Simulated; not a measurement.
The system is SrFeO3.

```xyz
5
Lattice="3.8288 0.0000 0.0000 0.0000 3.8288 0.0000 0.0000 0.0000 3.8288" Properties=species:S:1:pos:R:3 pbc="T T T"
Sr    0.0000    0.0000    0.0000
Fe    1.9144    1.9144    1.9144
O     1.9144    1.9144    0.0000
O     1.9144    0.0000    1.9144
O     0.0000    1.9144    1.9144
```

The cell is a database's computed one.

Base run:

* Program: an electronic-structure code
* Functional: r2SCAN
* Potentials or basis: built-in PAW
* Cutoff: 500 eV (not typed: the program's choice for these potentials)
* k mesh: 7 × 7 × 7
* Occupations: fermi-dirac, width 0.05 eV
* Spin: collinear spin, ferromagnetic start
* Starting moments: [0.0, 3.0, 0.0, 0.0, 0.0] μB

Its results: band gap on the k mesh none (metal or under the smearing width); pressure -0.2 GPa; net moment 3.90 μB per cell; site moments Sr +0.00; Fe +3.18; O +0.14 μB.

Question: The run is repeated on the same cell with these changes: functional from r2SCAN to LDA; cutoff from 500 eV (not typed: the program's choice for these potentials) to 420 eV (not typed: the program's choice for these potentials). What comes out?

Answer: Band gap on the k mesh none (metal or under the smearing width); pressure -12.7 GPa; net moment 3.23 μB per cell; site moments Sr +0.01; Fe +2.45; O +0.15 μB.

Caveats: a cell with one magnetic atom can't hold antiferromagnetic order, which such compounds often take; semilocal functionals often make such compounds metallic where correlation or magnetic order opens a gap, which also shifts bond lengths; the PAW data sets come from PBE, with cores solved anew for the run's functional, which leaves a small shift of forces and pressure; the magnetic or orbital state may not be the lowest (some runs).

Wall time of the runs with 5 atoms in the input: r2SCAN band structure, 11 s on 2 threads of Intel Xeon 6975P-C (Granite Rapids); LDA band structure, 17 s on one thread of Intel Xeon at 2.3 GHz. Launch command of the longer: `dft run input.yaml --threads 1 --pin off --max-ram 3584MiB --backend cpu --events-out ev --progress --plain --runs-dir out`. This isn't a like-for-like benchmark. The hosts were shared, so the times are rough. The program was a development build.
